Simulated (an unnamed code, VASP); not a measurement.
## One calculation of SiC (Moissanite), two programs

```xyz
4
Lattice="3.0760 0.0000 0.0000 -1.5380 2.6639 0.0000 0.0000 0.0000 5.0477" Properties=species:S:1:pos:R:3 pbc="T T T"
Si    0.0000    1.7759    0.0232
Si    1.5380    0.8880    2.5470
C     0.0000    1.7759    1.9202
C     1.5380    0.8880    4.4440
```

Alike in both runs: task relaxation of cell and atoms; functional PBEsol; k mesh 12 × 12 × 6; no spin polarisation.

|  | VASP | unnamed code |
| --- | --- | --- |
| version | VASP 6.6.1 | unnamed code |
| potentials or method | VASP PAW PBE potentials, release 64 (Si, C) | scalar-relativistic, plane waves, PAW |
| plane-wave cutoff (eV) | 600 | 420 |
| occupations | gaussian, width 0.01 eV | fixed |
| valence electrons in the cell | 16 | 16 |

|  | VASP | unnamed code | unnamed code less VASP |
| --- | --- | --- | --- |
| gap on the k mesh at the Fermi level, each at its own relaxed structure (eV) | 2.12 | 2.12 | +0.008 |
| relaxed volume (Å³/atom) | 10.35 | 10.34 | -0.011 |
| relaxed cell length with the largest relative difference (Å) | 5.049 | 5.048 | -0.0017 |

Caveats: the PAW data sets were made with another functional, which shifts forces and pressure a little (VASP). A k mesh can miss the band edges.

How long it took:

|  | VASP | unnamed code |
| --- | --- | --- |
| wall time | not given | 2.7 s |
| run on | 1 core | 2 threads |
| processor | AMD EPYC 7R43 (Zen 3) | Intel Xeon 6975P-C (Granite Rapids) |
| launch command | `mpirun -np 1 vasp_std > vasp.out` | `dft run input.yaml --threads 2 --pin off --max-ram 5120MiB --backend cpu --events-out ev --progress --plain --runs-dir out` |

Each run was timed once on a host shared with other jobs, which can slow it. The unnamed code's time covers its whole relaxation, of 2 steps. The unnamed code was a development build. These times show the scale of the cost.
